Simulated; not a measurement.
Crystal: ZrO2.

```
Zr O
1.0
     0.00000    2.54507    2.54507
     2.54507    0.00000    2.54507
     2.54507    2.54507    0.00000
Zr O
1 2
Cartesian
  0.0000 0.0000 0.0000
  3.8176 3.8176 3.8176
  1.2725 1.2725 1.2725
```

Measurements of this composition are mostly on another form, of space group No. 14.

Below is the output of the program for this cell. Logs are shortened: lines on timing, memory, paths and dates and some standing lists are left out, and cuts for length are marked.

```text
Warning: RAYON_NUM_THREADS=2 ignored (pool sized by the plan → 2); use --threads N
Engine: dft, x86_64-unknown-linux-gnu
Pseudopotentials: kind: paw
Pseudopotential: Zr, paw, valence charge 12, recommended cutoff 420 eV (normal), Zr.paw
Pseudopotential: O, paw, valence charge 6, recommended cutoff 420 eV (normal), O.paw
Functional definition: PBE
  parameter kappa = 0.804
  parameter beta = 0.06672455060314922
  exchange = pbe_x(kappa = kappa, mu = beta*pi^2/3)
  correlation = pbe_c(beta = beta)
Crystal: 3 atoms, lattice volume = 32.971 Å³
Basis set: ecut = 420 eV, 645 PW (Γ), exchange–correlation on 50×50×50 points (8 copies of the dense FFT grid, shifted against one another)
Bands: 16, of which v1, the nominal top of the filled ones, is band 12 counted from 1 (11 counted from 0)
Symmetry: 48 space group operations
Space group: Fm-3m (ITA 225), of the structure as read, at distance tolerance 3.2e-5 Å
k-points: 35 of 729
Non-local potential: Zr, projectors of the file, l = 0: 3, l = 1: 2, l = 2: 2, l = 3: 2
Non-local potential: O, projectors of the file, l = 0: 2, l = 1: 2, l = 2: 1
PAW form: soft (Blöchl's): semilocal exchange-correlation on the pseudo side does not see the compensation charge
PAW one-centre angular grid: Zr, 590 points (default); XC on 64 Gauss nodes
PAW one-centre angular grid: O, 110 points (default); XC on 64 Gauss nodes
Initial density: superposition of atomic densities (neutral atoms: chi_scale 0, normalization atom), corrected by the library's trained network
Initial wavefunctions: pseudopotential atomic-orbital guess
Functional: x = pbe(κ = 0.804, μ = 0.2195149727645171), c = pbe(β = 0.06672455060314922)
SCF iter   1: F=—  HF=-5323.814691 eV  |F-HF|=—  |Δ(HF+E_count)|=         —  Δρ=2.20e-3  dr2=1.07e-3  ethr=1.77e-3  ⟨swp⟩=6.1  Hψ=2657  notcnv=0
preconditioner: auto → none  [insulator: Δε(μ)=3.442 eV  Ē_g=17.265 eV  σ=0.013 eV  W_gap=1.00  n_scr=14 (ndim 8)  ℏωp=30.3 eV  f_vac=0.022  D(μ)=0.00/eV (n_scr^D=0)  ε∞_Penn≈4.1]
SCF iter   2: F=—  HF=-5323.814522 eV  |F-HF|=—  |Δ(HF+E_count)|=   1.69e-4  Δρ=1.49e-3  dr2=5.71e-4  ethr=4.46e-6  ⟨swp⟩=2.1  Hψ=1398  notcnv=0
SCF iter   3: F=—  HF=-5323.814412 eV  |F-HF|=—  |Δ(HF+E_count)|=   1.10e-4  Δρ=5.82e-4  dr2=1.78e-5  ethr=2.38e-6  ⟨swp⟩=2.0  Hψ=917  notcnv=0
SCF iter   4: F=—  HF=-5323.814576 eV  |F-HF|=—  |Δ(HF+E_count)|=   1.64e-4  Δρ=1.65e-4  dr2=1.57e-6  ethr=7.40e-8  ⟨swp⟩=2.0  Hψ=911  notcnv=0
iter 5 did not close the SCF: its close was put off for the readings that it lacked (scf_convergence_deferred on its scf_iter line)
SCF iter   5: F=-5323.814584 eV  HF=-5323.814584 eV  |F-HF|=4.54e-8  |Δ(HF+E_count)|=   7.32e-6  Δρ=1.40e-5  dr2=2.08e-8  ethr=6.52e-9  ⟨swp⟩=2.0  Hψ=980  notcnv=0
SCF iter   6: F=-5323.814584 eV  HF=-5323.814584 eV  |F-HF|=9.70e-10  |Δ(HF+E_count)|=   5.57e-8  Δρ=2.67e-6  dr2=1.57e-9  ethr=8.65e-11  ⟨swp⟩=5.7  Hψ=3337  notcnv=0
SCF 1 converged in 6 iterations: F = -5323.814584 eV  dr2 = 1.57e-9
  greatest PAW one-centre occupation: 0.995 electrons in one spin orbital (limit 2), on the Zr atom at site 0 (counted from 0), in its partial waves of l = 0
SCF converged after 6 iterations
Free energy (F): -5323.814584 eV
Harris-Foulkes:  -5323.814584 eV  (|F-HF|=9.70e-10)
Internal energy: -5323.814584 eV  (E = F + TS)
E sigma→0 (E₀):  -5323.814584 eV
Fermi energy:    13.805673 eV
--- Per-component energies (eV) ---
  E_band       = -60.863079
  E_kinetic    = 687.985655
  E_local      = -1140.085352  (includes V_loc(G=0)·N_el)
  E_nonlocal   = 171.150879
  E_hartree    = 376.553678
  E_xc         = -312.129444
  E_vxc        = -383.070802  (∫ρ·V_xc dr)
  E_paw        = -3268.848714  (= ΣΔE_a)
  E_vpaw       = -149.954833  (= ΣTr[D̂ρ^β])
  E_aug_tail   = 0.005026  (compensation charges beyond the density's cutoff)
  E_ewald      = -1838.446312
  E_smearing   = -0.000000  (= −TS)
  E_closure    = 0.000000  (closes the sum)
  Σ components = -5323.814584   (vs F -5323.814584, Δ=0.00e0)
--- Forces (eV/Å), atoms counted from 1 ---
  atom   1  Zr    -0.00000000     0.00000000    -0.00000000
  atom   2  O      0.00000000    -0.00000000     0.00000000
  atom   3  O      0.00000000    -0.00000000    -0.00000000
  max |Σ_I F_I| component: 3.47e-18 eV/Å
--- Stress (GPa, compression-positive) ---
        3.689638       0.000000      -0.000000
       -0.000000       3.689638      -0.000000
        0.000000      -0.000000       3.689638
  P = ⅓ Tr σ = 3.6896 GPa (36.896 kbar)
--- Band table (eV; the first three rows and the last of 35) ---
  k-point 0: bands = ["-35.9304", "-13.7498", "-13.7498", "-13.7498", "-6.0464", "-3.4861", "6.9206", "6.9206", "6.9206", "11.6181", "11.6181", "11.6181", "15.5105", "15.5105", "18.7310", "21.5135"]
  k-point 1: bands = ["-35.9250", "-13.8393", "-13.7581", "-13.7581", "-5.8722", "-3.6122", "7.0406", "7.0406", "7.2552", "11.3212", "11.3919", "11.3919", "15.7436", "15.7436", "19.1249", "21.0790"]
  k-point 2: bands = ["-35.9111", "-14.0532", "-13.7790", "-13.7790", "-5.4657", "-3.8687", "7.3492", "7.3492", "8.0866", "10.6839", "10.9526", "10.9526", "16.1367", "16.1367", "19.1606", "20.9496"]
  k-point 34: bands = ["-35.8690", "-14.2687", "-14.1591", "-13.9176", "-4.3548", "-4.2633", "7.2979", "7.7083", "9.4982", "9.9138", "10.8817", "11.8039", "16.5210", "16.7154", "18.4215", "18.6234"]
```

Q: What input gives this log?

A: Single point with PBE, no spin polarisation. The files as run (others can give the same):

input.yaml
```yaml
crystal:
  lattice:
    - [0.0, 2.5450727058, 2.5450727058]
    - [2.5450727058, 0.0, 2.5450727058]
    - [2.5450727058, 2.5450727058, 0.0]
  atoms:
    - { symbol: Zr, position: [0.0, 0.0, 0.0] }
    - { symbol: O, position: [0.75, 0.75, 0.75] }
    - { symbol: O, position: [0.25, 0.25, 0.25] }
hamiltonian:
  xc: pbe
  pseudopotentials: { kind: paw }
kpoints:
  mp_grid: { grid: [9, 9, 9] }
scf:
  occupations: { method: gaussian, width: 0.013 }
output:
  forces: true
  stress: true
  eigenvalues: true
  write_density: true
  write_potential: true
  elf: true
  volumetric_format: npy
```

Potentials or basis: built-in PAW.
The run is started by
```bash
$ dft run input.yaml --threads 2 --pin off --max-ram 5632MiB --backend cpu --events-out ev --progress --plain --runs-dir out
```

Caveat: odd divisions of the mesh miss points on the zone boundary, where band edges often lie, so the gap on the mesh can be too wide; the pressure holds a Pulay correction of +0.7 GPa for the finite cutoff.

The PBE single point behind this (3 atoms in its input) needed 0.53 s of wall time on 2 threads of AMD EPYC 9R45 (Zen 5), with a peak memory of 0.37 GiB. The host was shared, so the time is rough. The program was a development build.
